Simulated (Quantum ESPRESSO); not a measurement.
# PbI2 (P-3m1) in Quantum ESPRESSO: reference runs

Reference runs on PbI2: the cell as given.

Program: Quantum ESPRESSO 7.5. These are calculated values, not measurements. Logs are shortened: lines on timing, memory, paths and dates and some standing lists are left out, and cuts for length are marked.

### 1 Starting point

It takes space group P-3m1 (No. 164, trigonal). The conventional cell has a = 4.555 Å, b = 4.555 Å, c = 6.977 Å, α = 90.00°, β = 90.00°, γ = 120.00°. Pb (site symmetry -3m) has 6 I at 3.21 Å as nearest neighbours. Around I (site symmetry 3m) lie 3 Pb at 3.21 Å.

### 2 Single point, PBEsol

Input file pw.in:

```
&CONTROL
  calculation = 'scf'
  prefix = 'pwscf'
  outdir = './tmp'
  pseudo_dir = './pseudo'
  tprnfor = .true.
  tstress = .true.
  disk_io = 'low'
/
&SYSTEM
  ibrav = 0
  celldm(1) = 8
  nat = 3
  ntyp = 2
  ecutwfc = 45
  ecutrho = 360
  nbnd = 21
  occupations = 'smearing'
  smearing = 'fd'
  degauss = 0.00367493
/
&ELECTRONS
  conv_thr = 6d-10
  electron_maxstep = 120
  mixing_beta = 0.5
/
ATOMIC_SPECIES
Pb   207.2000 pb_pbesol_v1.uspp.F.UPF
I    126.9045 i_pbesol_v1.uspp.F.UPF
CELL_PARAMETERS alat
  1.0759628122088   0.0000000000000   0.0000000000000
 -0.5379814061044   0.9318111288912   0.0000000000000
  0.0000000000000   0.0000000000000   1.6480773964392
ATOMIC_POSITIONS crystal
Pb     0.0000000000    0.0000000000    0.0000000000
I      0.6666666667    0.3333333333    0.7350000000
I      0.3333333333    0.6666666667    0.2650000000
K_POINTS automatic
7 7 4 0 0 0
```

Input file pp_density.in:

```
&INPUTPP
  prefix = 'pwscf'
  outdir = './tmp'
  filplot = 'density.dat'
  plot_num = 0
/
&PLOT
  nfile = 1
  filepp(1) = 'density.dat'
  iflag = 3
  output_format = 6
  fileout = 'density.cube'
/
```

Input file pp_potential.in:

```
&INPUTPP
  prefix = 'pwscf'
  outdir = './tmp'
  filplot = 'potential.dat'
  plot_num = 11
/
&PLOT
  nfile = 1
  filepp(1) = 'potential.dat'
  iflag = 3
  output_format = 6
  fileout = 'potential.cube'
/
```

Potentials or basis: GBRV 1.5 PBEsol.

Command:

```
OMP_NUM_THREADS=1 mpirun -n 2 pw.x -nk 2 -in pw.in > pw.out
OMP_NUM_THREADS=1 mpirun -n 1 pp.x -in pp_density.in > pp_density.out
OMP_NUM_THREADS=1 mpirun -n 1 pp.x -in pp_potential.in > pp_potential.out
```

pw.out:

```text
This program is part of the open-source Quantum ESPRESSO suite
     for quantum simulation of materials; please cite
         "P. Giannozzi et al., J. Phys.:Condens. Matter 21 395502 (2009);
         "P. Giannozzi et al., J. Phys.:Condens. Matter 29 465901 (2017);
         "P. Giannozzi et al., J. Chem. Phys. 152 154105 (2020);
     in publications or presentations arising from this work. More details at

     Message from routine setup:
     using ibrav=0 with symmetry is DISCOURAGED, use correct ibrav instead

     K-points division:     npool     =       2
     Subspace diagonalization in iterative solution of the eigenvalue problem:
     a serial algorithm will be used

     G-vector sticks info
     --------------------
     sticks:   dense  smooth     PW     G-vecs:    dense   smooth      PW
     Sum        1813     925    265                97471    34593    5335

     Using Slab Decomposition

     bravais-lattice index     =            0
     lattice parameter (alat)  =       8.0000  a.u.
     unit-cell volume          =     846.0046 (a.u.)^3
     number of atoms/cell      =            3
     number of atomic types    =            2
     number of electrons       =        28.00
     number of Kohn-Sham states=           21
     kinetic-energy cutoff     =      45.0000  Ry
     charge density cutoff     =     360.0000  Ry
     scf convergence threshold =      6.0E-10
     mixing beta               =       0.5000
     number of iterations used =            8  plain     mixing
     Exchange-correlation= SLA  PW   PSX  PSC
                           (   1   4  10   8   0   0   0)

     celldm(1)=   8.000000  celldm(2)=   0.000000  celldm(3)=   0.000000
     celldm(4)=   0.000000  celldm(5)=   0.000000  celldm(6)=   0.000000

     crystal axes: (cart. coord. in units of alat)
               a(1) = (   1.075963   0.000000   0.000000 )
               a(2) = (  -0.537981   0.931811   0.000000 )
               a(3) = (   0.000000   0.000000   1.648077 )

     reciprocal axes: (cart. coord. in units 2 pi/alat)
               b(1) = (  0.929400  0.536589 -0.000000 )
               b(2) = (  0.000000  1.073179  0.000000 )
               b(3) = (  0.000000 -0.000000  0.606768 )

     PseudoPot. # 1 for Pb read from file:
     pb_pbesol_v1.uspp.F.UPF
     Pseudo is Ultrasoft + core correction, Zval = 14.0
     Generated by new atomic code, or converted to UPF format
     Using radial grid of  899 points,  6 beta functions with:
                l(1) =   0
                l(2) =   0
                l(3) =   1
                l(4) =   1
                l(5) =   2
                l(6) =   2
     Q(r) pseudized with  6 coefficients,  rinner =    1.000   1.000   1.000
                                                       1.000   1.000

     PseudoPot. # 2 for I  read from file:
     i_pbesol_v1.uspp.F.UPF
     Pseudo is Ultrasoft + core correction, Zval =  7.0
     Generated by new atomic code, or converted to UPF format
     Using radial grid of  893 points,  6 beta functions with:
                l(1) =   0
                l(2) =   0
                l(3) =   1
                l(4) =   1
                l(5) =   2
                l(6) =   2
     Q(r) pseudized with  8 coefficients,  rinner =    1.500   1.500   1.500
                                                       1.500   1.500

     atomic species   valence    mass     pseudopotential
     Pb               14.00   207.20000     Pb( 1.00)
     I                 7.00   126.90450     I ( 1.00)

     12 Sym. Ops., with inversion, found

   Cartesian axes

     site n.     atom                  positions (alat units)
         1        Pb     tau(   1) = (   0.0000000   0.0000000   0.0000000  )
         2        I      tau(   2) = (   0.5379814   0.3106037   1.2113369  )
         3        I      tau(   3) = (  -0.0000000   0.6212074   0.4367405  )

     number of k points=    28  Fermi-Dirac smearing, width (Ry)=  0.0037
                       cart. coord. in units 2pi/alat
        k(    1) = (   0.0000000   0.0000000   0.0000000), wk =   0.0102041
        k(    2) = (   0.0000000   0.0000000   0.1516919), wk =   0.0204082
        k(    3) = (   0.0000000   0.0000000  -0.3033838), wk =   0.0102041
        k(    4) = (   0.0000000   0.1533113   0.0000000), wk =   0.0612245
        k(    5) = (   0.0000000   0.1533113   0.1516919), wk =   0.0612245
        k(    6) = (   0.0000000   0.1533113  -0.3033838), wk =   0.0612245
[... 20 lines left out ...]
        k(   27) = (   0.0000000   0.4599338  -0.1516919), wk =   0.0612245
        k(   28) = (  -0.1327715   0.3832782  -0.1516919), wk =   0.1224490

     Dense  grid:    97471 G-vectors     FFT dimensions: (  54,  54,  80)

     Smooth grid:    34593 G-vectors     FFT dimensions: (  40,  40,  60)

     Check: negative core charge=   -0.000001

     Initial potential from superposition of free atoms

     starting charge      27.9977, renormalised to      28.0000

     negative rho (up, down):  1.617E-02 0.000E+00
     Starting wfcs are   17 randomized atomic wfcs +    4 random wfcs

     Self-consistent Calculation

     iteration #  1     ecut=    45.00 Ry     beta= 0.50
     Davidson diagonalization with overlap
     ethr =  1.00E-02,  avg # of iterations =  5.5

     Threshold (ethr) on eigenvalues was too large:
     Diagonalizing with lowered threshold

     Davidson diagonalization with overlap
     ethr =  1.67E-04,  avg # of iterations =  3.2

     negative rho (up, down):  1.544E-02 0.000E+00

     total energy              =    -294.26688383 Ry
     estimated scf accuracy    <       0.04548985 Ry

     iteration #  2     ecut=    45.00 Ry     beta= 0.50
     Davidson diagonalization with overlap
     ethr =  1.62E-04,  avg # of iterations =  2.0

     negative rho (up, down):  1.553E-02 0.000E+00

     total energy              =    -294.27722236 Ry
     estimated scf accuracy    <       0.01697854 Ry

     iteration #  3     ecut=    45.00 Ry     beta= 0.50
     Davidson diagonalization with overlap
     ethr =  6.06E-05,  avg # of iterations =  2.0

     negative rho (up, down):  1.544E-02 0.000E+00

     total energy              =    -294.28086928 Ry
     estimated scf accuracy    <       0.00109620 Ry

     iteration #  4     ecut=    45.00 Ry     beta= 0.50
     Davidson diagonalization with overlap
     ethr =  3.92E-06,  avg # of iterations =  4.8

     negative rho (up, down):  1.540E-02 0.000E+00

     total energy              =    -294.28100227 Ry
     estimated scf accuracy    <       0.00010540 Ry

     iteration #  5     ecut=    45.00 Ry     beta= 0.50
     Davidson diagonalization with overlap
     ethr =  3.76E-07,  avg # of iterations =  8.2

     negative rho (up, down):  1.549E-02 0.000E+00

     total energy              =    -294.28105093 Ry
     estimated scf accuracy    <       0.00000378 Ry

     iteration #  6     ecut=    45.00 Ry     beta= 0.50
     Davidson diagonalization with overlap
     ethr =  1.35E-08,  avg # of iterations =  3.7

     negative rho (up, down):  1.556E-02 0.000E+00

     total energy              =    -294.28105208 Ry
     estimated scf accuracy    <       0.00000067 Ry

     iteration #  7     ecut=    45.00 Ry     beta= 0.50
     Davidson diagonalization with overlap
     ethr =  2.40E-09,  avg # of iterations =  5.6

     negative rho (up, down):  1.556E-02 0.000E+00

     total energy              =    -294.28105237 Ry
     estimated scf accuracy    <       0.00000001 Ry

     iteration #  8     ecut=    45.00 Ry     beta= 0.50
     Davidson diagonalization with overlap
     ethr =  3.61E-11,  avg # of iterations =  4.9

     negative rho (up, down):  1.555E-02 0.000E+00

     total energy              =    -294.28105239 Ry
     estimated scf accuracy    <          1.8E-09 Ry

     iteration #  9     ecut=    45.00 Ry     beta= 0.50
     Davidson diagonalization with overlap
     ethr =  6.55E-12,  avg # of iterations =  2.2

     negative rho (up, down):  1.555E-02 0.000E+00

     End of self-consistent calculation

          k = 0.0000 0.0000 0.0000 (  4283 PWs)   bands (ev):

   -12.2718 -12.2718 -12.2575 -12.2486 -12.2486  -8.4801  -7.7280  -3.1562
     2.5950   2.7560   2.7560   2.8510   2.8510   3.0725   6.1489   7.0910
     7.0910  10.0206  11.1843  11.6353  11.6357

          k = 0.0000 0.0000 0.1517 (  4282 PWs)   bands (ev):

   -12.2718 -12.2718 -12.2575 -12.2486 -12.2486  -8.4124  -7.8274  -3.0596
     2.1383   2.6670   2.6670   2.9621   2.9621   3.5094   6.0240   6.9940
     6.9940  10.1593  10.9955  11.2697  11.2697

          k = 0.0000 0.0000-0.3034 (  4360 PWs)   bands (ev):

   -12.2718 -12.2718 -12.2575 -12.2487 -12.2487  -8.3122  -7.9581  -2.9604
     1.8585   2.6211   2.6211   3.0307   3.0307   3.7762   5.8949   6.9012
     6.9012  10.0817  11.0477  11.0477  11.6754

          k = 0.0000 0.1533 0.0000 (  4300 PWs)   bands (ev):

   -12.2798 -12.2695 -12.2553 -12.2499 -12.2473  -8.3873  -7.6854  -3.2135
     1.6776   2.2951   2.3820   3.0310   3.1568   3.4950   6.5134   6.8793
     7.2230  10.2353  10.8072  10.9542  11.6987

          k = 0.0000 0.1533 0.1517 (  4305 PWs)   bands (ev):

   -12.2798 -12.2695 -12.2553 -12.2499 -12.2473  -8.3225  -7.7763  -3.1514
     1.8425   2.3562   2.5055   2.6977   2.8722   3.4953   6.6108   7.0609
     7.2943  10.2941  10.8466  10.8921  11.3338

          k = 0.0000 0.1533-0.3034 (  4320 PWs)   bands (ev):

   -12.2799 -12.2695 -12.2553 -12.2499 -12.2474  -8.2267  -7.8982  -3.0792
     1.8683   2.2535   2.4639   2.5763   2.9372   3.6106   6.4568   7.1602
     7.2943  10.1707  10.4520  11.3811  11.5327

          k = 0.0000 0.3066 0.0000 (  4314 PWs)   bands (ev):

   -12.2986 -12.2664 -12.2552 -12.2468 -12.2423  -8.1439  -7.6038  -3.4043
     1.0338   1.6240   1.9583   2.9100   3.0532   3.5040   6.5510   7.3985
     7.6812   9.3213  10.8388  11.7110  12.1830

          k = 0.0000 0.3066 0.1517 (  4309 PWs)   bands (ev):

   -12.2988 -12.2664 -12.2552 -12.2467 -12.2423  -8.0904  -7.6687  -3.4106
     1.3672   1.7373   2.0783   2.5651   2.8553   3.0653   6.9536   7.6183
     8.0380   9.8567  10.6964  10.9393  11.9085

          k = 0.0000 0.3066-0.3034 (  4318 PWs)   bands (ev):

   -12.2989 -12.2664 -12.2552 -12.2467 -12.2423  -8.0098  -7.7639  -3.3771
     1.0746   2.0807   2.1422   2.4346   2.7689   3.2357   6.9338   7.6196
     7.7746   9.6588  10.9784  11.4088  11.9437

          k = 0.0000 0.4599 0.0000 (  4302 PWs)   bands (ev):

   -12.3139 -12.2657 -12.2573 -12.2418 -12.2364  -7.8764  -7.5856  -3.6263
     0.8129   1.3530   1.7036   2.3204   3.0144   3.4047   6.5711   7.4371
     8.3725   8.8134  11.5802  12.4693  12.5837

          k = 0.0000 0.4599 0.1517 (  4327 PWs)   bands (ev):

   -12.3141 -12.2657 -12.2573 -12.2418 -12.2364  -7.8441  -7.6160  -3.6531
     0.7069   1.6610   1.8051   2.4829   2.8261   2.9625   6.8798   7.6911
     8.1500   9.2637  11.2007  11.9073  12.3790

          k = 0.0000 0.4599-0.3034 (  4326 PWs)   bands (ev):

   -12.3143 -12.2657 -12.2573 -12.2417 -12.2364  -7.7904  -7.6708  -3.6516
     0.4386   1.9154   2.0272   2.4436   2.6536   3.1014   6.9614   7.5239
     7.8743   9.4947  11.3512  11.8165  12.2789
[... 45 lines left out ...]
   -12.3108 -12.2723 -12.2547 -12.2416 -12.2379  -7.7563  -7.6168  -3.7029
     0.6312   1.2517   1.7582   2.4327   2.7148   3.3673   7.0403   7.7055
     7.9574   9.3799  11.4603  12.0111  12.4229

          k = 0.1328 0.5366-0.3034 (  4314 PWs)   bands (ev):

   -12.3109 -12.2723 -12.2547 -12.2415 -12.2379  -7.7199  -7.6504  -3.7089
     0.4514   1.2710   1.6510   2.8176   2.8955   3.3060   7.0570   7.5065
     7.6484   9.8838  10.8310  12.2288  12.3399

          k = 0.2655 0.4599 0.0000 (  4315 PWs)   bands (ev):

   -12.3003 -12.2835 -12.2481 -12.2459 -12.2402  -7.7412  -7.5945  -3.7291
     1.1004   1.2040   1.6393   2.0235   2.3865   3.1345   7.9028   7.9368
     8.2338   9.9139  10.3829  11.5113  12.5788

          k = 0.2655 0.4599 0.1517 (  4309 PWs)   bands (ev):

   -12.3004 -12.2836 -12.2481 -12.2459 -12.2402  -7.7226  -7.6103  -3.7239
     0.8168   1.0568   1.4183   2.3995   2.8005   3.4279   7.3198   7.6583
     8.1310  10.1429  10.5965  11.6983  12.4762

          k = 0.2655 0.4599-0.3034 (  4314 PWs)   bands (ev):

   -12.3005 -12.2837 -12.2481 -12.2458 -12.2401  -7.6954  -7.6348  -3.7186
     0.7238   0.8201   1.2628   2.9482   2.9865   3.6492   7.0497   7.2216
     7.8716  10.5483  11.0791  11.3327  11.8040

          k = 0.0000 0.1533-0.1517 (  4305 PWs)   bands (ev):

   -12.2798 -12.2695 -12.2553 -12.2499 -12.2473  -8.3225  -7.7770  -3.1417
     1.6785   2.2305   2.3593   2.9491   3.0783   3.6834   6.3368   7.0907
     7.1431   9.9213  10.9883  11.2711  11.7237

          k = 0.0000 0.3066-0.1517 (  4309 PWs)   bands (ev):

   -12.2987 -12.2664 -12.2552 -12.2467 -12.2423  -8.0892  -7.6732  -3.3703
     0.8759   1.6868   1.9999   2.9875   3.0494   3.5673   6.5118   7.4050
     7.4542   9.2291  11.1960  11.9775  12.7231

          k = 0.0000 0.4599-0.1517 (  4327 PWs)   bands (ev):

   -12.3141 -12.2657 -12.2573 -12.2418 -12.2364  -7.8399  -7.6231  -3.6250
     0.5004   1.5338   1.7817   2.8559   2.8688   3.1511   6.7228   7.6117
     7.6708   9.0280  11.8742  12.3504  12.5866

          k =-0.1328 0.3833-0.1517 (  4319 PWs)   bands (ev):

   -12.3047 -12.2712 -12.2537 -12.2461 -12.2385  -7.9107  -7.6212  -3.5586
     0.6905   1.6185   1.6278   2.4495   3.0169   3.5316   6.8635   7.5288
     7.8244   9.3710  10.9978  12.0665  12.4480

     the Fermi energy is     4.8830 ev

!    total energy              =    -294.28105240 Ry
     estimated scf accuracy    <          1.2E-10 Ry
     smearing contrib. (-TS)   =      -0.00000000 Ry
     internal energy E=F+TS    =    -294.28105240 Ry

     The total energy is F=E-TS. E is the sum of the following terms:
     one-electron contribution =     -75.29412970 Ry
     hartree contribution      =      51.82882081 Ry
     xc contribution           =    -158.76118330 Ry
     ewald contribution        =    -112.05456022 Ry

     convergence has been achieved in   9 iterations

     negative rho (up, down):  1.555E-02 0.000E+00

     Forces acting on atoms (cartesian axes, Ry/au):

     atom    1 type  1   force =     0.00000000    0.00000000    0.00000000
     atom    2 type  2   force =    -0.00000000   -0.00000000   -0.00006795
     atom    3 type  2   force =     0.00000000    0.00000000    0.00006795

     Total force =     0.000096     Total SCF correction =     0.000005

     Computing stress (Cartesian axis) and pressure

     negative rho (up, down):  1.555E-02 0.000E+00
          total   stress  (Ry/bohr**3)                   (kbar)     P=       -0.07
  -0.00000378  -0.00000000   0.00000000           -0.56       -0.00        0.00
  -0.00000000  -0.00000378   0.00000000           -0.00       -0.56        0.00
   0.00000000   0.00000000   0.00000604            0.00        0.00        0.89

=------------------------------------------------------------------------------=
   JOB DONE.
=------------------------------------------------------------------------------=
```

It took 33 s on 2 MPI ranks of Arm Neoverse V2, shared host; peak memory 0.5 GiB.

What came out:

```yaml
Free_energy: -4003.8977 eV
Pressure: 0.0 GPa
Band_gap_on_the_k_mesh: 2.12 eV, direct
```

Stress tensor (GPa, compression positive):
```
-0.06  0.00  0.00
 0.00 -0.06  0.00
 0.00  0.00  0.09
```

Levels at points of the mesh, in eV from the valence-band top:
```tsv
k point	band 10	band 11	band 12	band 13	band 14	band 15	band 16	band 17	band 18	band 19
(0.00, 0.00, 0.00)	-1.02	-1.02	-0.93	-0.93	-0.70	2.37	3.31	3.31	6.24	7.41
(0.00, 0.00, -0.50)	-1.16	-1.16	-0.75	-0.75	0.00	2.12	3.13	3.13	6.31	7.27
```

Caveat: spin-orbit coupling is left out, which as a rule narrows the gap of such compounds by several tenths of an eV; an odd mesh through Γ misses points on the zone boundary, where band edges often lie; this functional lacks dispersion, which binds the layers, so the pressure and a relaxed spacing across them are unreliable.
